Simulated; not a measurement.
A relaxed cell of Hf2Si is given with its symmetry left out. The cell was found from a structure generator's guess, not taken from experiment.

These are results of DFT PBE, scalar-relativistic, plane waves, PAW, not measurements. Cutoff 420 eV, Γ-centred mesh, Gaussian smearing, no spin polarisation.

```
Hf Si
1.0
     2.74138   -7.90062    0.00000
     2.74138    7.90062    0.00000
     0.00000    0.00000    2.94115
Hf Si
4 2
Direct
  0.75098 0.75098 0.00000
  0.24902 0.24902 0.00000
  0.68273 0.31727 0.00000
  0.31727 0.68273 0.00000
  0.85083 0.14917 0.00000
  0.14917 0.85083 0.00000
```

Formation energies are uncorrected and refer to the elements' standard structures at the same level.

Question: Find its symmetry and describe it.

Answer: Cmmm (No. 65). Conventional cell: a = 5.483 Å, b = 15.801 Å, c = 2.941 Å. Hf on a site of symmetry 2mm is surrounded by 2 Si at 2.72 Å, 2 Hf at 2.73–2.75 Å, 2 Hf at 2.94 Å and 2 Hf at 3.20 Å; Hf on a site of symmetry m2m is surrounded by 3 Si at 2.66–2.79 Å, 2 Hf at 2.94 Å, 2 Hf at 3.20 Å and 2 Hf at 3.47 Å; around Si lie 5 Hf at 2.66–2.79 Å and 2 Si at 2.94 Å.

Question: What is its formation energy per atom?

Answer: +0.20 eV/atom. It can't be a ground state, since the elements alone are lower.

Question: Is it a metal?

Answer: Yes, bands cross the Fermi level on the 8×8×12 mesh.

The last run used an 8×8×12 mesh (in the run's order of axes) for its 6-atom cell and Gaussian smearing of 0.10 eV. These runs have no spin–orbit coupling, which can matter for Hf. A structure relaxed within its symmetry needn't be a true minimum. Another cell of Hf2Si relaxed alike, in I4/mcm (a Materials Project cell), lies 0.94 eV/atom lower, so this cell isn't the stable form at this level.

Wall times with 6 atoms in the input, where recorded: PBE single point, 5.2 s; PBE cell relaxation (4 runs), 22 s to 2.8 min each. They ran on one thread of AMD EPYC 9R45 (Zen 5). Launch command: `dft run input.yaml --threads 1 --pin off --max-ram 2560MiB --backend cpu --events-out ev --progress --plain --runs-dir out`. Each time covers all that its run computed. The hosts were shared, so the times are rough. The program was a development build.
